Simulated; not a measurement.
Crystal: InCl.

```
In Cl
1.0
     2.16344   -6.10764    0.00000
     2.16344    6.10764    0.00000
     0.00000    0.00000    4.43370
In Cl
2 2
Direct
  0.60970 0.39030 0.25000
  0.39030 0.60970 0.75000
  0.15957 0.84043 0.75000
  0.84043 0.15957 0.25000
```

The cell comes from a database or a generator and needn't be the stable form of this composition.

| Item | Value |
| --- | --- |
| Program | unnamed code |
| Task | single point |
| Functional | PBE |
| Potentials or basis | built-in PAW |
| Cutoff | 420 eV (not typed: the program's choice for these potentials) |
| k mesh | 7 × 7 × 6 |
| Occupations | fermi-dirac, width 0.05 eV |
| Spin | no spin polarisation |

On this cell: pressure 1.1 GPa; largest force 0.121 eV/Å; band gap on the k mesh 1.26 eV, indirect (least direct gap 1.47 eV).

The same run follows on a disturbed copy (atoms moved at random, drawn with an rms of 0.05 Å):

```xyz
4
Lattice="2.1634 -6.1076 0.0000 2.1634 6.1076 0.0000 0.0000 0.0000 4.4337" Properties=species:S:1:pos:R:3 pbc="T T T"
In    2.1328   -1.3094    1.1271
In    2.1557    1.3514    3.2905
Cl    2.1969    4.1738    3.2679
Cl    2.1674   -4.1522    1.1054
```

Q: What changes?

A: The energy moves by +0.5 meV/atom; pressure 1.0 GPa; largest force 0.125 eV/Å; band gap on the k mesh 1.24 eV, indirect (least direct gap 1.46 eV).

Forces in eV/Å, atoms in the order of the input:
```
In   0.020 -0.030 -0.035
In   0.010  0.008  0.025
Cl  -0.036  0.114  0.039
Cl   0.005 -0.092 -0.029
```

Stress tensor (GPa, compression positive):
```
 0.90  0.01 -0.02
 0.01  1.25  0.07
-0.02  0.07  0.98
```

Caveats: odd divisions of the mesh miss points on the zone boundary, where band edges often lie, so the gap on the mesh can be too wide; spin-orbit coupling is left out, which moves the levels of the heavy elements.

A k mesh can miss the band edges.

Of two timed runs behind this (PBE single point; inputs of 4 atoms), the shorter took 6.6 s of wall time and the longer 29 s, on 2 threads of Intel Xeon Platinum 8259CL (Skylake/Cascade Lake). Launch command: `dft run input.yaml --threads 2 --pin off --max-ram 5120MiB --backend cpu --events-out ev --progress --plain --runs-dir out`. The hosts were shared, so the times are rough. The program was a development build.
